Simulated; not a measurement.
# YRh: the change of pressure and energy less free atoms with volume scale

Periodic Kohn-Sham DFT of a crystal at fixed atoms, scaled to volume_scale times the given cell; pressure positive in compression, energy less spherical unpolarised free atoms, largest_vzz the field gradient of largest size among the nuclei. The results are calculated, by an electronic-structure code.

The cell before it is scaled or strained (space group Pm-3m, No. 221):
```
cell vectors (Å)
   3.4070     0.0000     0.0000
   0.0000     3.4070     0.0000
   0.0000     0.0000     3.4070
atoms (fractions of the cell vectors)
Y   0.50000  0.50000  0.50000
Rh  0.00000  0.00000  0.00000
```

Settings of every row: method all-electron LAPW; functional PBE; relativity scalar; k mesh 11x11x11; filling fermi-dirac; smearing width 0.08 eV; basis error target 0.25 meV/atom; nucleus gaussian.

Atom start moment: 0 on all atoms.

| row | volume scale | V (Å³/atom) | pressure (GPa) | energy less free atoms (eV/atom) |
| --- | --- | --- | --- | --- |
| 1 | 0.95 | 18.785 | 9.556 | -6.7284 |
| 2 | 0.975 | 19.279 | 5.886 | -6.7521 |
| 3 | 1 | 19.774 | ? | ? |
| 4 | 1.025 | 20.268 | -0.155 | -6.769 |
| 5 | 1.05 | 20.762 | -2.634 | -6.7646 |

Question: what pressure and energy less free atoms should row 3 give?

Worked fit of pressure. Take u = (V_r/V)^(2/3) − 1 with V_r = 19.773 Å³ an atom, which is twice the finite (Eulerian) strain; such expansions in the strain, on which the Birch-Murnaghan equation of state is built, carry the rest volume and the bulk modulus. The shown rows have u = 0.03476, 0.01701, -0.01635, -0.03201. Least squares give pressure = 2.6704 + 181.139 × u + 485.29 × u² GPa; a straight line predicts inner rows, each left out in turn, worse (root mean square 0.31 against 0.016 GPa). The rows lie off it by 0.003, -0.006, 0.006, -0.003 (root mean square 0.0047 GPa). The pressure vanishes at u = -0.0154, or V = 20.24 Å³ an atom, and there the bulk modulus at fixed shape and fractions is B = −V dP/dV = (2/3)(1 + u) dP/du = 109 GPa. The withheld row has u = -3e-05, so the fit gives 2.6704 + 181.139 × (-3e-05) + 485.29 × (-3e-05)² = 2.665 GPa.

The calculation gave 2.668 GPa. The fit lies 0.003 GPa (0.025 % of the column's range) below it; its largest miss of a shown row is 0.006 GPa.

Worked fit of energy less free atoms. Take u = (V_r/V)^(2/3) − 1 with V_r = 19.773 Å³ an atom, which is twice the finite (Eulerian) strain; such expansions in the strain, on which the Birch-Murnaghan equation of state is built, carry the rest volume and the bulk modulus. The shown rows have u = 0.03476, 0.01701, -0.01635, -0.03201. Least squares give energy less free atoms = −6.76521 + 0.4974 × u + 16.146 × u² eV/atom; a straight line predicts inner rows, each left out in turn, worse (root mean square 0.01 against 6.1e-05 eV/atom). All shown rows lie on it to the printed digit. Its lowest point lies at u = -0.0154, or V = 20.24 Å³ an atom, and the curvature there gives the bulk modulus at fixed shape and fractions, B = (4/9)(1 + u)² E″(u)/V = 110 GPa. The withheld row has u = -3e-05, so the fit gives −6.76521 + 0.4974 × (-3e-05) + 16.146 × (-3e-05)² = -6.7652 eV/atom.

The calculation gave -6.7652 eV/atom. The fit meets it to the printed digit.

Timing: 5 timed runs behind this (inputs of 2 atoms) took 19 to 26 s of wall time each (median 20 s), on one thread (processor not recorded). The program was a development build.
